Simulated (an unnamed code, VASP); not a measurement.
**HgSe: VASP and the unnamed code over several settings**

```
Hg Se
1.0
     0.00000    3.01860    3.01860
     3.01860    0.00000    3.01860
     3.01860    3.01860    0.00000
Hg Se
1 1
Direct
  0.00000 0.00000 0.00000
  0.75000 0.75000 0.75000
```

Change from the starting cell: volume scaled by 0.98.

Single points on this cell with VASP 6.6.1 and the unnamed code. Each row is one pair of runs. Alike in all rows: spin: off; k mesh: 8 × 8 × 8; smearing: fermi-dirac, width 0.05 eV; VASP's potentials, cutoff: VASP PAW PBE potentials, release 64 (Hg, Se), 520 eV.

```tsv
level	unnamed code's potentials, cutoff	gap on the k mesh at the Fermi level (eV), VASP	gap on the k mesh at the Fermi level (eV), the unnamed code	pressure (GPa), VASP	pressure (GPa), the unnamed code
PBE	PseudoDojo standard (PBE files), 1170 eV	none	none	6.4	6.0
PBE	unnamed-code PAW, 420 eV	none	none	6.4	6.1
PBE	SPMS NC, 816 eV	none	none	6.4	6.0
PBEsol	unnamed-code PAW, 420 eV	?	none	?	2.8
```

Task: Fill in what VASP gave in row 4.

Result: gap on the k mesh at the Fermi level (eV): none; pressure (GPa): 3.1.

A gap of «none» marks a metal or a gap that the smearing closes.

Caveats: the PAW data sets were made with another functional, which shifts forces and pressure a little (VASP); the PAW data sets come from PBE, with cores solved anew for the run's functional, which leaves a small shift of forces and pressure (unnamed code).

Wall times: PBE single point in the unnamed code (3 runs), 2.4 to 13 s each on 1 to 2 threads. Between them, the runs used 1 to 2 threads of various Arm Neoverse and Intel Xeon processors. Each time covers all that its run computed. The hosts were shared with other jobs. The unnamed code was a development build.
